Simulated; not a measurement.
Method: DFT PBE+D3(BJ), scalar-relativistic, plane waves, PAW. All cells share a 420 eV cutoff and Γ-centred k meshes spaced at most about 0.3 Å⁻¹ (about 0.25 or finer for metals, 2π included). No spin polarisation.

These are static total energies at zero pressure.

Two relaxed structures of TaS2:

A.

```
CELL_PARAMETERS angstrom
1.65040 0.95286 5.96041
-1.65040 0.95286 5.96041
0.00000 -1.90572 5.96041
ATOMIC_POSITIONS crystal
Ta 0.83333 0.83333 0.83333
S 0.41223 0.41223 0.41223
S 0.58744 0.58744 0.58744
```

B.

```
CELL_PARAMETERS angstrom
3.30052 0.00000 0.00000
-1.65026 2.85834 0.00000
0.00000 0.00000 11.74209
ATOMIC_POSITIONS crystal
Ta 0.00000 0.00000 0.25000
Ta 0.00000 0.00000 0.75000
S 0.33333 0.66667 0.61663
S 0.33333 0.66667 0.88337
S 0.66667 0.33333 0.38337
S 0.66667 0.33333 0.11663
```

Task: Which form is favoured at zero pressure, and by what margin per atom?

Result: They are level within the accuracy (5 meV/atom apart, with B the lower in these runs). A has the 3R molybdenite type, space group R3m (No. 160), 18.7 Å³/atom and no gap on its mesh; B has space group P6_3/mmc (No. 194), 18.5 Å³/atom and no gap. Counting S atoms around Ta (those within 1.25 times the shortest such distance or 1.15 times the sum of covalent radii), A and B both have Ta 6. Origin: A and B, each reached from a Materials Project cell.

The k mesh leaves some 4 meV/atom of noise in the energy of each metallic cell. Spin–orbit coupling, which can matter for Ta, is left out. In R3m an odd number of electrons in the primitive cell allows no gap without spin; a larger cell or a magnetic state could open one. A magnetic state wasn't ruled out in cells without spin, among them R3m.
